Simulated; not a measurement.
# H-2 quadrupole couplings across 8 crystals

The numbers come from a DFT calculation (r2SCAN, plane waves and PAW, scalar-relativistic, 500 eV cutoff). Q = 2.858 mb (Pyykkö 2018), I = 1. The cells come from the COD and the Materials Project (computed, not necessarily observed phases), with the atoms as given or relaxed (PBE, cell held). Forces reach 0.4 eV/Å in them. Spin–orbit coupling is left out, which moves gradients at and beside heavy atoms (Lu) by some per cent and at some sites by far more. At most two sites a crystal are listed; metals, magnetic cells and gradients under 0.03 × 10²¹ V/m² (0.12 where the gap is under 1 eV) that symmetry doesn't force to zero are left out, and those under about 0.1 are uncertain even in sign.

```tsv
crystal	space group	first shell of H	C_Q (MHz)	η
CaB2H8	P4_2/m	1 B at 1.23 Å	0.115	0.16
CaB2H8	P4_2/m	1 B at 1.23 Å	0.127	0.11
H2SeO4	P2_12_12_1	1 O at 1.02 Å; also 1 O at 1.57 Å	0.159	0.17
H2SeO4	P2_12_12_1	1 O at 1.01 Å; also 1 O at 1.58 Å	0.177	0.17
LiBeH3	Cmcm	1 Be at 1.41 Å; also 3 Li at 1.98–2.23 Å	0.067	0.05
LuB3H12	Fm-3c	1 B at 1.23 Å	?	?
SnH8N2Cl6	Fm-3m	1 N at 1.03 Å	?	?
SrH2O2	Pnma	1 O at 0.98 Å; also 1 O at 1.90 Å	0.258	0.07
SrH2O2	Pnma	1 O at 0.97 Å	0.304	0.01
ZnH2O2	P2_12_12_1	1 O at 0.99 Å; also 1 O at 1.70 Å	0.205	0.05
ZnH2O2	P2_12_12_1	1 O at 0.99 Å; also 1 O at 1.72 Å	0.214	0.04
LiBeH3	Cmcm	2 Be at 1.43 Å, angle 120°; also 2 Li at 2.16 Å	0.081	0.34
RbMgH3	P6_3/mmc	2 Mg at 2.00 Å, angle 86°; also 4 Rb at 2.94–2.95 Å	-0.017	0.13
RbMgH3	P6_3/mmc	2 Mg at 2.01–2.04 Å, angle 178°; also 4 Rb at 2.95–3.03 Å	0.034	0.03
```

Problem. Estimate the withheld values.

Solution. LuB3H12 (1 B at 1.23 Å): C_Q = 0.115 MHz, η = 0.23; SnH8N2Cl6 (1 N at 1.03 Å): C_Q = 0.205 MHz, η = 0.00.

By the number of first neighbours, |C_Q| spans 0.067 to 0.30 MHz with 1, 0.017 to 0.081 MHz with 2.

Timing: 8 timed runs behind this (inputs of 17 to 32 atoms) needed 12 s to 1.8 min of wall time each (median 28 s), on one thread of various AMD EPYC and Intel Xeon processors. Launch command: `dft run input.yaml --threads 1 --pin off --max-ram 2560MiB --backend cpu --events-out ev --progress --plain --runs-dir out`. The hosts were shared, and the program was a development build.
